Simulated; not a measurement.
**CaF2: the effect of functional**

The system is CaF2.

```
Ca F
1.0
     3.69890    0.00000    0.00000
     0.00000    3.69890    0.00000
     0.00000    0.00000    2.98204
Ca F
1 2
Cartesian
  0.0000 0.0000 1.4910
  1.8494 0.0000 0.0000
  0.0000 1.8494 0.0000
```

The cell comes from a database or a generator and needn't be the stable form of this composition.

The cell isn't the ideal one: volume scaled by 0.96.

Alike in all runs:

- Program: an electronic-structure code
- Task: single point
- Potentials or basis: built-in PAW
- k mesh: 7 × 7 × 9
- Occupations: fermi-dirac, width 0.05 eV
- Spin: no spin polarisation

Q: One run gave: gap on the mesh 5.10 eV; pressure -0.9 GPa. Which functional did it use?
A. LDA
B. PBEsol
C. r2SCAN

A: B.

| functional | cutoff | gap on the mesh (eV) | pressure (GPa) |
| --- | --- | --- | --- |
| r2SCAN | 500 eV (not typed: the program's choice for these potentials) | 5.87 | -0.1 |
| LDA | 420 eV (not typed: the program's choice for these potentials) | 4.96 | -5.5 |
| PBEsol | 420 eV (not typed: the program's choice for these potentials) | 5.10 | -0.9 |

Caveats: odd divisions of the mesh miss points on the zone boundary, where band edges often lie, so the gap on the mesh can be too wide; the PAW data sets come from PBE, with cores solved anew for the run's functional, which leaves a small shift of forces and pressure.

A k mesh can miss the band edges.

Runs at the PBE level aren't shown here.

Wall-clock times with 3 atoms in the input: PBEsol single point, 1.8 s; LDA single point, 2.4 s; r2SCAN single point, 5.1 s. They ran on one thread of Intel Xeon at 2.3 GHz. Launch command: `dft run input.yaml --threads 1 --pin off --max-ram 3584MiB --backend cpu --events-out ev --progress --plain --runs-dir out`. Each time covers all that its run computed. The hosts were shared with other jobs. The program was a development build.
